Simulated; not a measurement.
# ZrS (Fm-3m): reference runs

How does ZrS come out in PBEsol? The cell is run as given and disturbed.

Program: an electronic-structure code. These are calculated values, not measurements. Logs are shortened: lines on timing, memory, paths and dates and some standing lists are left out, and cuts for length are marked.

### 1 The structure

Symmetry: Fm-3m, No. 225, cubic system. Conventional cell: a = 5.250 Å, b = 5.250 Å, c = 5.250 Å, α = 90.00°, β = 90.00°, γ = 90.00°. Around Zr (site symmetry m-3m) lie 6 S at 2.62 Å. S (site symmetry m-3m) is surrounded by 6 Zr at 2.62 Å.

### 2 Single point, PBEsol

Input file input.yaml:

```yaml
crystal:
  lattice:
    - [0.0, 2.625, 2.625]
    - [2.625, 0.0, 2.625]
    - [2.625, 2.625, 0.0]
  atoms:
    - { symbol: Zr, position: [0.0, 0.0, 0.0] }
    - { symbol: S, position: [0.5, 0.5, 0.5] }
kpoints:
  mp_grid: { grid: [9, 9, 9] }
scf:
  occupations: { method: fermi_dirac, width: 0.05 }
hamiltonian:
  xc: pbesol
  pseudopotentials: { kind: all_electron, lapw: { basis_error: 0.001 } }
output:
  forces: true
  stress: true
  eigenvalues: true
  populations: true
```

Potentials or basis: all-electron LAPW, scalar-relativistic.

Command:

```sh
$ dft run input.yaml --threads 1 --pin off --max-ram 3072MiB --backend cpu --events-out ev --progress --plain --runs-dir out
```

What it wrote:

```text
Warning: RAYON_NUM_THREADS=1 ignored (pool sized by the plan → 1); use --threads N
Zr: projections on atomic orbitals take those of the free atom 1s2 2s2 2p6 3s2 3p6 3d10 4s2 4p6 4d2 5s2, of charge +0.00 (hamiltonian.pseudopotentials.projection_atoms)
S: projections on atomic orbitals take those of the free atom 1s2 2s2 2p6 3s2 3p4, of charge +0.00 (hamiltonian.pseudopotentials.projection_atoms)
LAPW: plane waves up to 7.453 Å⁻¹, error target 1.0e-3 eV per atom; small_component_spin mean_spin; S in spheres of 1.186 Å, 14 of its electrons in bands, Dirac shells []; Zr in spheres of 1.439 Å, 28 of its electrons in bands, Dirac shells [] (how accurate: hamiltonian.pseudopotentials.lapw.basis_error, Limitations)
Engine: dft, x86_64-unknown-linux-gnu
Pseudopotentials: kind: all_electron
Pseudopotential: Zr, LAPW, valence charge 28, lapw/all_electron/scalar/gaussian/Zr, Koelling and Harmon's equation, gaussian nucleus
Pseudopotential: S, LAPW, valence charge 14, lapw/all_electron/scalar/gaussian/S, Koelling and Harmon's equation, gaussian nucleus
Functional definition: PBEsol
  exchange = pbesol_x
  correlation = pbesol_c
Crystal: 2 atoms, lattice volume = 36.176 Å³
Basis set: ecut = 211.6451314277425 eV, 259 PW (Γ), exchange–correlation at level 2
Bands: 26, of which v1, the nominal top of the filled ones, is band 21 counted from 1 (20 counted from 0)
Symmetry: 48 space group operations
Space group: Fm-3m (ITA 225), of the structure as read, at distance tolerance 3.3e-5 Å
k-points: 35 of 729
Non-local potential: Zr, projectors of the file, none
Non-local potential: S, projectors of the file, none
Initial density: superposition of atomic densities (chi_scale 0.1, normalization cell, long waves kept (reshape's long-wave potential 0.00 eV rms))
Initial wavefunctions: plane waves of lowest kinetic energy (no species holds an atomic orbital)
Functional: x = pbesol(κ = 0.804, μ = 0.12345679012345678), c = pbesol(β = 0.046)
iter 1 solved again at ethr=8.80e-4 eV; its pass at ethr=1.00e-1 eV (dr2=3.70e-1 eV) is discarded
SCF iter   1: F=—  HF=-108720.624573 eV  |F-HF|=—  |Δ(HF+E_count)|=         —  Δρ=2.39e-2  dr2=3.70e-1  ethr=8.80e-4  ⟨swp⟩=2.1  Hψ=5804  notcnv=0
preconditioner: auto → Kerker (q_TF=auto, 2.797 Å⁻¹)  [metal: Δε(μ)=0.123 eV  Ē_g=9.606 eV  σ=0.050 eV  W_gap=0.50  n_scr=14 (ndim 8)  ℏωp=19.5 eV  f_vac=0.000  D(μ)=1.41/eV (n_scr^D=14)]
SCF iter   2: F=—  HF=-108720.499836 eV  |F-HF|=—  |Δ(HF+E_count)|=   1.25e-1  Δρ=1.19e-2  dr2=9.26e-2  ethr=8.80e-4  ⟨swp⟩=2.0  Hψ=2905  notcnv=0
SCF iter   3: F=—  HF=-108720.490982 eV  |F-HF|=—  |Δ(HF+E_count)|=   8.85e-3  Δρ=7.73e-3  dr2=4.10e-2  ethr=2.21e-4  ⟨swp⟩=2.0  Hψ=2748  notcnv=0
iter 4 solved again at ethr=9.25e-7 eV; its pass at ethr=9.77e-5 eV (dr2=3.89e-4 eV) is discarded
SCF iter   4: F=—  HF=-108720.486380 eV  |F-HF|=—  |Δ(HF+E_count)|=         —  Δρ=1.44e-3  dr2=3.90e-4  ethr=9.25e-7  ⟨swp⟩=2.0  Hψ=4613  notcnv=0
the basis was enlarged: its passes take 217.0 KiB over the memory plan, 1 of 1 planned eigensolver slots
SCF iter   5: F=—  HF=-108720.485596 eV  |F-HF|=—  |Δ(HF+E_count)|=   7.83e-4  Δρ=4.08e-4  dr2=3.50e-5  ethr=9.25e-7  ⟨swp⟩=2.5  Hψ=2769  notcnv=0
SCF iter   6: F=—  HF=-108720.485596 eV  |F-HF|=—  |Δ(HF+E_count)|=   2.94e-7  Δρ=1.69e-4  dr2=1.52e-5  ethr=8.34e-8  ⟨swp⟩=2.0  Hψ=2752  notcnv=0
SCF iter   7: F=—  HF=-108720.485594 eV  |F-HF|=—  |Δ(HF+E_count)|=   1.88e-6  Δρ=4.87e-5  dr2=9.66e-7  ethr=3.63e-8  ⟨swp⟩=2.0  Hψ=2752  notcnv=0
SCF iter   8: F=—  HF=-108720.485594 eV  |F-HF|=—  |Δ(HF+E_count)|=   3.36e-7  Δρ=1.67e-5  dr2=1.54e-7  ethr=2.30e-9  ⟨swp⟩=2.0  Hψ=2752  notcnv=0
SCF iter   9: F=-108720.485594 eV  HF=-108720.485594 eV  |F-HF|=1.11e-8  |Δ(HF+E_count)|=   8.06e-9  Δρ=5.37e-6  dr2=1.64e-8  ethr=3.68e-10  ⟨swp⟩=2.0  Hψ=2752  notcnv=0
SCF 1 converged in 9 iterations: F = -108720.485594 eV  dr2 = 1.64e-8
SCF converged after 9 iterations
Free energy (F): -108720.485594 eV
Harris-Foulkes:  -108720.485594 eV  (|F-HF|=1.11e-8)
Internal energy: -108720.473679 eV  (E = F + TS)
E sigma→0 (E₀):  -108720.479637 eV
Entropy (-TS):   -0.011914 eV (-5.957 meV/atom)
Fermi energy:    16.020276 eV
--- Per-component energies (eV) ---
  E_band       = -4560.832892
  E_kinetic    = 111972.540507
  E_xc         = -3737.579065
  E_electrostatic = -216955.435121  (all electrons and nuclei)
  E_smearing   = -0.011914  (= −TS)
  E_closure    = 0.000000  (closes the sum)
  E_atoms      = -108705.247569  (free atoms, spherical and without spin; not in F)
  Σ components = -108720.485594   (vs F -108720.485594, Δ=0.00e0)
  Basis errors (estimates in eV, not in F): energy 3.4e-4 per atom: plane waves 3.1e-4 (1.8e-4 summed), levels above the bands 2.4e-55, relativity 6.3e-9, radial functions 3.2e-5, core shells 3.1e-7; eigenvalues (radial functions only) 2.0e-6; not estimated: angular momenta, meshes, grids; target (lapw.basis_error) 1.0e-3; muffin-tin radii S 1.186 Å, Zr 1.439 Å
--- Forces (eV/Å), atoms counted from 1 ---
  atom   1  Zr    -0.00000000     0.00000000     0.00000000
  atom   2  S      0.00000000     0.00000000     0.00000000
  max |Σ_I F_I| component: 3.29e-31 eV/Å
--- Stress (GPa, compression-positive) ---
       -6.443770       0.000000      -0.000000
        0.000000      -6.443770      -0.000000
       -0.000000      -0.000000      -6.443770
  P = ⅓ Tr σ = -6.4438 GPa (-64.438 kbar)
--- Band table (eV; the first three rows and the last of 35) ---
  k-point 0: bands = ["-296.4947", "-296.4947", "-296.4947", "-190.9001", "-153.9258", "-153.9258", "-153.9132", "-153.9132", "-153.9132", "-135.9547", "-135.9547", "-135.9547", "-33.8117", "-11.8028", "-11.8028", "-11.8028", "0.2648", "12.5766", "12.5766", "12.5766", "14.7173", "14.7173", "14.7173", "15.3865", "15.3865", "17.8742"]
  k-point 1: bands = ["-296.4947", "-296.4947", "-296.4947", "-190.9001", "-153.9258", "-153.9258", "-153.9132", "-153.9132", "-153.9132", "-135.9547", "-135.9547", "-135.9547", "-33.8086", "-11.8454", "-11.8064", "-11.8064", "0.4202", "11.7182", "12.0239", "12.0239", "14.9777", "14.9777", "15.0179", "16.1604", "16.1604", "18.5677"]
  k-point 2: bands = ["-296.4947", "-296.4947", "-296.4947", "-190.9001", "-153.9258", "-153.9258", "-153.9132", "-153.9132", "-153.9132", "-135.9547", "-135.9547", "-135.9547", "-33.8009", "-11.9509", "-11.8156", "-11.8156", "0.8371", "10.2479", "11.1660", "11.1660", "15.4536", "15.6126", "15.6126", "17.7732", "17.7732", "19.9231"]
  k-point 34: bands = ["-296.4947", "-296.4947", "-296.4947", "-190.9001", "-153.9258", "-153.9258", "-153.9132", "-153.9132", "-153.9132", "-135.9547", "-135.9547", "-135.9547", "-33.7778", "-12.0192", "-11.9757", "-11.9134", "1.4340", "9.6936", "10.2762", "10.2937", "15.6510", "16.5860", "17.8484", "18.4150", "18.7098", "22.8755"]
--- Löwdin populations: 2 sites ---
  site symbol       q [e]
     0     Zr     39.6976
     1      S     16.1585
  spilling = 0.002570 (of n_electrons = 56.000000)
```

Run time: 8.4 s. Hardware: 1 thread of Intel Xeon Platinum 8375C at 2.90GHz (Ice Lake), shared host; peak memory 0.32 GiB.

Results:

```yaml
Free_energy: -108720.4856 eV
Pressure: -6.4 GPa
Band_gap_on_the_k_mesh: none (metal or under the smearing width)
```

### 3 Single point, PBEsol (atoms moved at random, drawn with an rms of 0.05 Å)

Changes to input.yaml since step 2:

```diff
@@ -6,4 +6,4 @@
   atoms:
-    - { symbol: Zr, position: [0.0, 0.0, 0.0] }
-    - { symbol: S, position: [0.5, 0.5, 0.5] }
+    - { symbol: Zr, position: [0.005833, 0.014838, -0.014813] }
+    - { symbol: S, position: [0.502199, 0.492595, 0.49429] }
 kpoints:
```

Potentials or basis: all-electron LAPW, scalar-relativistic.

Command:

```sh
$ dft run input.yaml --threads 1 --pin off --max-ram 3072MiB --backend cpu --events-out ev --progress --plain --runs-dir out
```

What it wrote:

```text
Warning: RAYON_NUM_THREADS=1 ignored (pool sized by the plan → 1); use --threads N
Zr: projections on atomic orbitals take those of the free atom 1s2 2s2 2p6 3s2 3p6 3d10 4s2 4p6 4d2 5s2, of charge +0.00 (hamiltonian.pseudopotentials.projection_atoms)
S: projections on atomic orbitals take those of the free atom 1s2 2s2 2p6 3s2 3p4, of charge +0.00 (hamiltonian.pseudopotentials.projection_atoms)
LAPW: plane waves up to 7.632 Å⁻¹, error target 1.0e-3 eV per atom; small_component_spin mean_spin; S in spheres of 1.156 Å, 14 of its electrons in bands, Dirac shells []; Zr in spheres of 1.402 Å, 28 of its electrons in bands, Dirac shells [] (how accurate: hamiltonian.pseudopotentials.lapw.basis_error, Limitations)
[... 7 set-up lines as earlier in the session ...]
Crystal: 2 atoms, lattice volume = 36.176 Å³
Basis set: ecut = 221.8948780498719 eV, 283 PW (Γ), exchange–correlation at level 2
Bands: 26, of which v1, the nominal top of the filled ones, is band 21 counted from 1 (20 counted from 0)
Symmetry: 1 space group operations
Space group: P1 (ITA 1), of the structure as read, at distance tolerance 3.3e-5 Å
[... 33 lines left out ...]
  E_closure    = 0.000000  (closes the sum)
  E_atoms      = -108705.247569  (free atoms, spherical and without spin; not in F)
  Σ components = -108720.472443   (vs F -108720.472443, Δ=0.00e0)
  Basis errors (estimates in eV, not in F): energy 3.6e-4 per atom: plane waves 3.3e-4 (1.9e-4 summed), levels above the bands 1.2e-55, relativity 1.5e-8, radial functions 3.2e-5, core shells 6.6e-7; eigenvalues (radial functions only) 1.2e-6; not estimated: angular momenta, meshes, grids; target (lapw.basis_error) 1.0e-3; muffin-tin radii S 1.156 Å, Zr 1.402 Å
--- Forces (eV/Å), atoms counted from 1 ---
  atom   1  Zr    -0.14926636     0.06098904    -0.30971149
  atom   2  S      0.14926733    -0.06098944     0.30971345
  max |Σ_I F_I| component: 1.96e-6 eV/Å
--- Stress (GPa, compression-positive) ---
       -6.281067       0.025284      -0.126579
        0.025284      -6.505777       0.051994
       -0.126579       0.051994      -5.490376
  P = ⅓ Tr σ = -6.0924 GPa (-60.924 kbar)
--- Band table (eV; the first three rows and the last of 365) ---
  k-point 0: bands = ["-296.4840", "-296.4840", "-296.4838", "-190.8985", "-153.9149", "-153.9147", "-153.9027", "-153.9027", "-153.9026", "-135.9534", "-135.9532", "-135.9525", "-33.8049", "-11.8004", "-11.7974", "-11.7965", "0.2658", "12.5148", "12.5252", "12.5271", "14.7191", "14.7656", "14.7890", "15.4092", "15.4658", "17.8645"]
  k-point 1: bands = ["-296.4840", "-296.4840", "-296.4838", "-190.8985", "-153.9149", "-153.9147", "-153.9027", "-153.9027", "-153.9026", "-135.9534", "-135.9532", "-135.9525", "-33.8019", "-11.8412", "-11.8026", "-11.8006", "0.4212", "11.6369", "11.9992", "12.0656", "14.9289", "14.9759", "15.0438", "16.2037", "16.2632", "18.5598"]
  k-point 2: bands = ["-296.4840", "-296.4840", "-296.4838", "-190.8985", "-153.9149", "-153.9147", "-153.9027", "-153.9027", "-153.9026", "-135.9534", "-135.9532", "-135.9525", "-33.7941", "-11.9470", "-11.8118", "-11.8098", "0.8376", "10.2204", "11.1596", "11.1903", "15.4108", "15.5968", "15.6129", "17.8107", "17.8534", "19.9121"]
  k-point 364: bands = ["-296.4840", "-296.4840", "-296.4838", "-190.8985", "-153.9149", "-153.9147", "-153.9027", "-153.9027", "-153.9026", "-135.9534", "-135.9532", "-135.9525", "-33.7775", "-12.1301", "-11.8553", "-11.8347", "1.7568", "8.2708", "10.1449", "10.2170", "16.8752", "17.4106", "17.5319", "18.9505", "20.4783", "21.1633"]
--- Löwdin populations: 2 sites ---
  site symbol       q [e]
     0     Zr     39.6999
     1      S     16.1558
  spilling = 0.002577 (of n_electrons = 56.000000)
```

Wall time 100 s (1 thread of Intel Xeon Platinum 8375C at 2.90GHz (Ice Lake), shared host); peak memory 0.74 GiB.

What came out:

| Quantity | Value |
| --- | --- |
| Free energy | -108720.4724 eV |
| Pressure | -6.1 GPa |
| Largest force | 0.349 eV/Å |
| Band gap on the k mesh | none (metal or under the smearing width) |

Forces on the atoms (eV/Å):
```
Zr  -0.149  0.061 -0.310
S    0.149 -0.061  0.310
```

Stress tensor (GPa, compression positive):
```
-6.28  0.03 -0.13
 0.03 -6.51  0.05
-0.13  0.05 -5.49
```
